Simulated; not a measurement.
Space group P2_13 (No. 198). a = 4.465 Å, b = 4.465 Å, c = 4.465 Å, α = 90.00°, β = 90.00°, γ = 90.00°
| atom | site | symmetry | x | y | z |
| --- | --- | --- | --- | --- | --- |
| Si | 4a | .3. | 0.8469 | 0.8469 | 0.8469 |
| Ni | 4a | .3. | 0.1487 | 0.1487 | 0.1487 |

Equation of state of this SiNi structure (not necessarily the ground state), with shape and atoms relaxed at each volume where symmetry leaves them free. It has no gap at any of these volumes. Computed with an electronic-structure code, DFT r2SCAN, scalar-relativistic, plane waves, PAW.

Plane waves to 500 eV, a k mesh through Γ of 8×8×8 on the computed 8-atom cell and Gaussian smearing (0.10 eV); no spin polarisation.

| V (Å³/atom) | E − E(largest V) (meV/atom) | P (GPa) |
| --- | --- | --- |
| 10.458 | 6.11 | 14.60 |
| 10.792 | -15.83 | 6.67 |
| 11.126 | -22.61 | 0.01 |
| 11.459 | -16.63 | -5.58 |
| 11.793 | 0.00 | -10.24 |

Problem. Fit a third-order Birch–Murnaghan equation to E(V).

Solution. V0 = 11.13 Å³/atom, B0 = 203 GPa, B0' = 4.9.

This form isn't the usual stable structure of the compound.

Cost: 5 runs of about 17 core-minutes in all, on Arm Neoverse V2 (shared hosts).